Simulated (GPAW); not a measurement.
# GaAs: single point with PBE

The system is GaAs.

```
As Ga
1.0
    -2.47805    2.63170    1.48483
     2.47805   -2.63170    1.48483
     2.47805    2.63170   -1.48483
As Ga
1 1
Direct
  0.95242 0.95242 0.00000
  0.60206 0.10206 0.50000
```

Measurements of this composition are mostly on another form, of space group No. 216.

- Program: GPAW 26.7.0
- Task: single point
- Functional: PBE
- Potentials or basis: GPAW PAW data sets (gpaw-data 1.2.1)
- Cutoff: 600 eV
- Basis: pw
- k mesh: 10 × 10 × 10
- Occupations: fermi-dirac, width 0.05 eV
- Spin: no spin polarisation

```json
{
  "Pressure": "0.0 GPa",
  "Largest force": "0.007 eV/Å",
  "Band gap on the k mesh": "none (metal or under the smearing width)"
}
```

Forces on the atoms (eV/Å):
```
As   0.000  0.000 -0.007
Ga   0.000  0.000  0.007
```

Stress tensor (GPa, compression positive):
```
 0.62  0.00  0.00
 0.00 -0.62  0.00
 0.00  0.00  0.03
```

Levels at points of the mesh, in eV from the Fermi level:
| k point | band 1 | band 2 | band 3 | band 4 | band 5 | band 6 | band 7 |
| --- | --- | --- | --- | --- | --- | --- | --- |
| (0.00, 0.00, 0.00) | -13.41 | -3.01 | -2.27 | -1.92 | 4.00 | 4.31 | 7.68 |
| (0.50, 0.00, 0.00) | -9.86 | -6.22 | -1.95 | -1.34 | -0.82 | 2.15 | 3.46 |
| (0.50, 0.00, 0.50) | -9.79 | -5.73 | -2.68 | -2.05 | -1.88 | 3.33 | 4.32 |
| (0.50, 0.50, 0.00) | -11.93 | -8.62 | -0.38 | 2.03 | 2.80 | 2.99 | 4.12 |
| (0.50, 0.50, 0.50) | -10.87 | -5.88 | -5.64 | -5.38 | 2.86 | 6.24 | 10.76 |

Wall time 42 s on 1 thread of Arm Neoverse V2 (shared host), peak memory 0.22 GiB.
